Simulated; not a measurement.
# SiO2: a stacking-fault curve

Aim: for SiO2, slide the crystal rigidly across a (0 0 1) plane.

Computed with an electronic-structure code (DFT r2SCAN, scalar-relativistic, plane waves, PAW, unless a step's input says otherwise).

1 further run of the same task is left out (set aside as unsound or not needed). Runs told in other sessions of the task aren't counted.

## (1) The system as given

Symmetry: P3_121, No. 152, trigonal system. Conventional cell: a = 4.922 Å, b = 4.922 Å, c = 5.417 Å, α = 90.00°, β = 90.00°, γ = 120.00°. Around Si (site symmetry 2) lie 4 O at 1.61 to 1.62 Å. O (site symmetry 1) is surrounded by 2 Si at 1.61 to 1.62 Å.

As a file:

```
CELL_PARAMETERS angstrom
0.00000 4.92180 0.00000
-4.26245 2.46090 0.00000
-0.00001 0.00000 10.83368
ATOMIC_POSITIONS crystal
Si 0.00010 0.53090 0.08333
Si 0.00010 0.53090 0.58333
Si 0.46921 0.00000 0.25000
Si 0.46921 0.00000 0.75000
Si 0.53100 0.46910 0.41667
Si 0.53100 0.46910 0.91667
O 0.58688 0.14442 0.35763
O 0.58688 0.14442 0.85763
O 0.41331 0.73121 0.30904
O 0.41331 0.73121 0.80904
O 0.14452 0.26879 0.19096
O 0.14452 0.26879 0.69096
O 0.26894 0.58674 0.02430
O 0.26894 0.58674 0.52430
O 0.73131 0.85558 0.14237
O 0.73131 0.85558 0.64237
O 0.85567 0.41326 0.47570
O 0.85567 0.41326 0.97570
```

It is built from the cell relaxed beforehand with the same method (12.63 Å³/atom).

## (2) The reference cell

The cell is repeated 2 times, 18 atoms in all. The reference gives a free energy of -10680.5803 eV, pressure 0.00 GPa, largest force 0.002 eV/Å and gap on the mesh 6.61 eV. It was computed beforehand with the settings of the runs below.

## (3) Next: a stacking-fault curve

The cut lies on the cell's a–b face, a (0 0 1) plane of area 20.98 Å², between layers 0.53 Å apart (O below, O above); the cell is 10.8 Å thick. Vector c is tilted by f times 1·a − 1·b (length 4.922 Å) with the atoms' Cartesian places fixed: one unrelaxed fault per cell.

## (4) f = 0.200

input.yaml reads:

```yaml
crystal:
  lattice:
    - [0.0, 4.9218037434, 0.0]
    - [-4.2624514713, 2.4609018717, 2.1941e-06]
    - [0.8524847212, 0.4921803743, 10.833679091]
  atoms:
    - { symbol: Si, position: [-0.1499038044, 0.6809079972, 0.7500334262] }
    - { symbol: Si, position: [-0.0499038044, 0.5809079972, 0.2500334262] }
    - { symbol: Si, position: [0.2858734081, 1.18334, 0.9167] }
    - { symbol: Si, position: [0.3858734081, 1.08334, 0.4167] }
    - { symbol: Si, position: [0.514330878, 0.4857720028, 0.0833665738] }
    - { symbol: Si, position: [0.414330878, 0.5857720028, 0.5833665738] }
    - { symbol: O, position: [0.5820177791, 0.1492879829, 0.02432713] }
    - { symbol: O, position: [0.4820177791, 0.2492879829, 0.52432713] }
    - { symbol: O, position: [0.2181644761, 0.9263543929, 0.9757419097] }
    - { symbol: O, position: [0.3181644761, 0.8263543929, 0.4757419097] }
    - { symbol: O, position: [-0.027012749, 0.4403256071, 0.8576580903] }
    - { symbol: O, position: [0.072987251, 0.3403256071, 0.3576580903] }
    - { symbol: O, position: [0.1307355647, 0.7249376926, 0.6910000102] }
    - { symbol: O, position: [0.2307355647, 0.6249376926, 0.1910000102] }
    - { symbol: O, position: [0.569491188, 1.0173920171, 0.80907287] }
    - { symbol: O, position: [0.669491188, 0.9173920171, 0.30907287] }
    - { symbol: O, position: [0.8271932594, 0.4417423074, 0.1423999898] }
    - { symbol: O, position: [0.7271932594, 0.5417423074, 0.6423999898] }
basis:
  ecutwfc: 500
kpoints:
  mp_grid: { grid: [5, 5, 2] }
hamiltonian:
  xc: r2scan
scf:
  occupations: { method: gaussian, width: 0.05 }
output:
  forces: true
  stress: true
  eigenvalues: true
```

Started as:

```
$ dft run input.yaml --threads 2 --pin off --max-ram 5120MiB --backend cpu --events-out ev --progress --plain --runs-dir out
```

What it wrote, cut to the lines that bear on the results:

```text
Warning: RAYON_NUM_THREADS=2 ignored (pool sized by the plan → 2); use --threads N
[...]
Pseudopotentials: kind: paw
Pseudopotential: Si, paw, valence charge 4, recommended cutoff 500 eV (meta_gga), Si.paw
Pseudopotential: O, paw, valence charge 6, recommended cutoff 500 eV (meta_gga), O.paw
Functional definition: r2SCAN
[...]
Crystal: 18 atoms, lattice volume = 227.279 Å³
Basis set: ecut = 500 eV, 5721 PW (Γ), exchange–correlation on 144×144×320 points (64 copies of the dense FFT grid, shifted against one another)
Bands: 66, of which v1, the nominal top of the filled ones, is band 48 counted from 1 (47 counted from 0)
Symmetry: 1 space group operations
Space group: P1 (ITA 1), of the structure as read, at distance tolerance 6.1e-5 Å
k-points: 26 of 50 (time reversal used)
[...]
SCF iter   1: F=—  HF=-10675.598905 eV  |F-HF|=—  |Δ(HF+E_count)|=         —  Δρ=7.68e-3  dr2=1.49e-1  dr2_τ=1.49e0  ethr=1.77e-3  ⟨swp⟩=6.0  Hψ=8226  notcnv=0  defer=220
[...]
SCF iter   9: F=-10676.065525 eV  HF=-10676.065525 eV  |F-HF|=9.39e-9  |Δ(HF+E_count)|=   1.89e-9  Δρ=3.39e-6  dr2=2.77e-8  dr2_τ=1.16e-9  ethr=1.04e-10  ⟨swp⟩=12.8  Hψ=6452  notcnv=0
[...]
SCF converged after 9 iterations
Free energy (F): -10676.065525 eV
[...]
E sigma→0 (E₀):  -10676.065525 eV
Fermi energy:    4.982647 eV
[...]
--- Forces (eV/Å), atoms counted from 1 ---
  atom   1  Si    -1.18994923    -0.05995310    -0.04628938
  atom   2  Si    -0.30445296     0.19934952     0.42576318
  atom   3  Si     4.41212057     1.09979121     1.03174635
  atom   4  Si     0.06264292     0.05060479     0.23441791
  atom   5  Si    -1.32382768    -0.45366445     0.13165039
  atom   6  Si    -0.00813786    -0.04305745     0.28695172
  atom   7  O     -3.52687654    -1.72897239    -1.06084811
  atom   8  O      0.03689200    -0.04327234    -0.15414332
[...]
--- Stress (GPa, compression-positive) ---
       -7.006783      -2.393572      -4.756551
       -2.393574      -1.292126      -2.043495
       -4.756540      -2.043494      -0.190151
  P = ⅓ Tr σ = -2.8297 GPa (-28.297 kbar)
--- Band table (eV; the first three rows and the last of 26) ---
[...]
```

It took 70 s on 2 threads of Arm Neoverse N1, shared host; peak memory 0.96 GiB.

## (5) Point f = 0.400

input.yaml reads:

```yaml
crystal:
  lattice:
    - [0.0, 4.9218037434, 0.0]
    - [-4.2624514713, 2.4609018717, 2.1941e-06]
    - [1.7049750154, 0.9843607487, 10.8336786522]
  atoms:
    - { symbol: Si, position: [-0.2999104897, 0.8309146825, 0.7500334262] }
    - { symbol: Si, position: [-0.0999104897, 0.6309146825, 0.2500334262] }
    - { symbol: Si, position: [0.1025334081, 1.36668, 0.9167] }
    - { symbol: Si, position: [0.3025334081, 1.16668, 0.4167] }
    - { symbol: Si, position: [0.4976575633, 0.5024453175, 0.0833665738] }
    - { symbol: Si, position: [0.2976575633, 0.7024453175, 0.5833665738] }
    - { symbol: O, position: [0.5771523531, 0.1541534089, 0.02432713] }
    - { symbol: O, position: [0.3771523531, 0.3541534089, 0.52432713] }
    - { symbol: O, position: [0.0230160942, 1.1215027749, 0.9757419097] }
    - { symbol: O, position: [0.2230160942, 0.9215027749, 0.4757419097] }
    - { symbol: O, position: [-0.1985443671, 0.6118572251, 0.8576580903] }
    - { symbol: O, position: [0.0014556329, 0.4118572251, 0.3576580903] }
    - { symbol: O, position: [-0.0074644373, 0.8631376947, 0.6910000102] }
    - { symbol: O, position: [0.1925355627, 0.6631376947, 0.1910000102] }
    - { symbol: O, position: [0.407676614, 1.1792065911, 0.80907287] }
    - { symbol: O, position: [0.607676614, 0.9792065911, 0.30907287] }
    - { symbol: O, position: [0.7987132614, 0.4702223053, 0.1423999898] }
    - { symbol: O, position: [0.5987132614, 0.6702223053, 0.6423999898] }
basis:
  ecutwfc: 500
kpoints:
  mp_grid: { grid: [5, 5, 2] }
hamiltonian:
  xc: r2scan
scf:
  occupations: { method: gaussian, width: 0.05 }
output:
  forces: true
  stress: true
  eigenvalues: true
  write_density: true
  write_potential: true
  elf: true
  volumetric_format: npy
```

Started as:

```
$ dft run input.yaml --threads 2 --pin off --max-ram 5120MiB --backend cpu --events-out ev --progress --plain --runs-dir out
```

What it wrote, cut to the lines that bear on the results:

```text
Warning: RAYON_NUM_THREADS=2 ignored (pool sized by the plan → 2); use --threads N
[...]
[... 4 set-up lines as earlier in the session ...]
[...]
Crystal: 18 atoms, lattice volume = 227.279 Å³
Basis set: ecut = 500 eV, 5735 PW (Γ), exchange–correlation on 144×144×324 points (64 copies of the dense FFT grid, shifted against one another)
Bands: 66, of which v1, the nominal top of the filled ones, is band 48 counted from 1 (47 counted from 0)
[... 2 set-up lines as earlier in the session ...]
k-points: 26 of 50 (time reversal used)
[...]
SCF converged after 13 iterations
Free energy (F): -10670.680872 eV
[...]
E sigma→0 (E₀):  -10670.679195 eV
Entropy (-TS):   -0.003355 eV (-0.186 meV/atom)
Fermi energy:    4.919567 eV
[...]
--- Forces (eV/Å), atoms counted from 1 ---
  atom   1  Si    -0.94544651     0.14600378     0.07705376
  atom   2  Si    -0.37061457    -0.25824743     0.50996348
  atom   3  Si     4.30437860    -0.60437916    -0.86880604
  atom   4  Si     0.11290543     0.13049750     0.12799734
  atom   5  Si     3.59900149    -0.56292340     0.67968484
  atom   6  Si    -0.02095413    -0.10387090     0.22282427
  atom   7  O     -3.09085801    -2.37514609     0.38053623
  atom   8  O      0.01737015    -0.02790808    -0.10081097
[...]
--- Stress (GPa, compression-positive) ---
       -4.769192      -0.424390      -3.456671
       -0.424392       2.672908      -1.324112
       -3.456664      -1.324109       4.592631
  P = ⅓ Tr σ = 0.8321 GPa (8.321 kbar)
--- Band table (eV; the first three rows and the last of 26) ---
[...]
```

Wall time 2 min (2 threads of Arm Neoverse N1, shared host); peak memory 1 GiB.

Density in a lattice plane of the grid's cell (edges 4.92 and 11.01 Å, at 0.154 of the third edge), which holds Si and O.

Ten even steps from '0' (0.01 e/Å³) to '9' (6.88 e/Å³):
```
7300001002
0000000000
0001520000
0002960000
0000210000
0000000000
0000000000
0000000000
0000000000
0000000000
0000000000
0000000000
0000010000
0000010000
0000000000
0000000000
0000000000
0000000000
1000057100
9300049203
```
Columns run along the first of these edges and rows up along the second, over one cell in 10 and 20 even steps from the bottom left corner. Atoms in the plane (fractional): Si at (0.30, 0.42), O at (0.58, 0.02), O at (0.41, 0.81).

ELF in the same plane.

Ten even steps from ' ' (0.00) to '@' (0.83):
```
##@@##::..**@@++..@@
@@%%--==++..      **
::::==@@%%@@**      
    ++@@==%%%%..    
    --%%@@@@++  ..::
..    ::====    ====
                ....
        ::--..      
====....**%%##..    
**%%++::##%%##::  ..
::++==  --==::      
  ....::..--..      
--++++..##@@%%==    
::++--..**@@@@**    
        ::####::    
                    
          ::::      
        **@@@@++    
@@##....%%@@##%%  **
##@@**..##@@%%@@..@@
```
Columns run along the first of these edges and rows up along the second, over one cell in 10 and 20 even steps from the bottom left corner. Atoms in the plane (fractional): Si at (0.30, 0.42), O at (0.58, 0.02), O at (0.41, 0.81).

Both are smooth fields of the valence electrons: close to the nuclei they are not physical.

Outside the cores ELF peaks at 0.89 beside O, off the lines to its neighbours, 0.5 Å from O; 0.89 in the shell around O, 0.6 Å from O; 0.87 on the O–Si line, 0.7 Å from O.

## (6) Point f = 0.600

input.yaml reads:

```yaml
crystal:
  lattice:
    - [0.0, 4.9218037434, 0.0]
    - [-4.2624514713, 2.4609018717, 2.1941e-06]
    - [2.5574653097, 1.476541123, 10.8336782133]
  atoms:
    - { symbol: Si, position: [-0.4499171749, 0.9809213677, 0.7500334262] }
    - { symbol: Si, position: [-0.1499171749, 0.6809213677, 0.2500334262] }
    - { symbol: Si, position: [-0.0808065919, 1.55002, 0.9167] }
    - { symbol: Si, position: [0.2191934081, 1.25002, 0.4167] }
    - { symbol: Si, position: [0.4809842485, 0.5191186323, 0.0833665738] }
    - { symbol: Si, position: [0.1809842485, 0.8191186323, 0.5833665738] }
    - { symbol: O, position: [0.5722869271, 0.1590188349, 0.02432713] }
    - { symbol: O, position: [0.2722869271, 0.4590188349, 0.52432713] }
    - { symbol: O, position: [-0.1721322878, 1.3166511568, 0.9757419097] }
    - { symbol: O, position: [0.1278677122, 1.0166511568, 0.4757419097] }
    - { symbol: O, position: [-0.3700759851, 0.7833888432, 0.8576580903] }
    - { symbol: O, position: [-0.0700759851, 0.4833888432, 0.3576580903] }
    - { symbol: O, position: [-0.1456644394, 1.0013376967, 0.6910000102] }
    - { symbol: O, position: [0.1543355606, 0.7013376967, 0.1910000102] }
    - { symbol: O, position: [0.24586204, 1.3410211651, 0.80907287] }
    - { symbol: O, position: [0.54586204, 1.0410211651, 0.30907287] }
    - { symbol: O, position: [0.7702332635, 0.4987023033, 0.1423999898] }
    - { symbol: O, position: [0.4702332635, 0.7987023033, 0.6423999898] }
basis:
  ecutwfc: 500
kpoints:
  mp_grid: { grid: [5, 5, 2] }
hamiltonian:
  xc: r2scan
scf:
  occupations: { method: gaussian, width: 0.05 }
output:
  forces: true
  stress: true
  eigenvalues: true
```

Started as:

```
$ dft run input.yaml --threads 2 --pin off --max-ram 5120MiB --backend cpu --events-out ev --progress --plain --runs-dir out
```

What it wrote, cut to the lines that bear on the results:

```text
Warning: RAYON_NUM_THREADS=2 ignored (pool sized by the plan → 2); use --threads N
[...]
[... 4 set-up lines as earlier in the session ...]
[...]
Crystal: 18 atoms, lattice volume = 227.279 Å³
Basis set: ecut = 500 eV, 5735 PW (Γ), exchange–correlation on 144×144×360 points (64 copies of the dense FFT grid, shifted against one another)
Bands: 66, of which v1, the nominal top of the filled ones, is band 48 counted from 1 (47 counted from 0)
[... 2 set-up lines as earlier in the session ...]
k-points: 26 of 50 (time reversal used)
[...]
SCF converged after 10 iterations
Free energy (F): -10668.947155 eV
[...]
E sigma→0 (E₀):  -10668.947155 eV
Fermi energy:    4.811091 eV
[...]
--- Forces (eV/Å), atoms counted from 1 ---
  atom   1  Si     0.24687901     0.33049515     0.08198510
  atom   2  Si     0.06871511    -1.22338824     0.18936170
  atom   3  Si    -0.15370515    -0.18748830    -2.16819641
  atom   4  Si     0.05294157     0.13172278    -0.13700664
  atom   5  Si     4.58949221     0.01992388     1.41804212
  atom   6  Si    -0.00780695    -0.09159067    -0.09461904
  atom   7  O      1.50154019    -4.62888657     2.27900371
  atom   8  O     -0.02775220     0.03046443     0.08211577
[...]
--- Stress (GPa, compression-positive) ---
       -1.075642      -4.426309      -0.415670
       -4.426309       7.097041       0.683049
       -0.415664       0.683051      14.112135
  P = ⅓ Tr σ = 6.7112 GPa (67.112 kbar)
--- Band table (eV; the first three rows and the last of 26) ---
[...]
```

Wall time 76 s (2 threads of Arm Neoverse N1, shared host); peak memory 0.98 GiB.

## (7) All points together

The scan, with free energies counted from the undisturbed cell:

```
    f  γ (mJ/m²)  shear traction (GPa)  gap on the mesh (eV)
0.000          0                   0.0                  6.61
0.200       3448                  48.3                  3.50
0.400       7560                  31.7                  0.04
0.600       8884                  -7.6                  0.36
```

## (8) Outcome

| quantity | value |
| --- | --- |
| highest fault energy sampled | 8884 mJ/m² at f = 0.600 |
| largest shear traction sampled | 48.3 GPa |

What this shows: The highest point computed is 8884 mJ/m², at f = 0.600; the true top can lie between points. The values are for rigid blocks: relaxation normal to the plane would bring them down. The gap on the mesh stays between 0.04 and 6.61 eV. The final runs have no spin polarisation, so a magnetic state may lie lower.
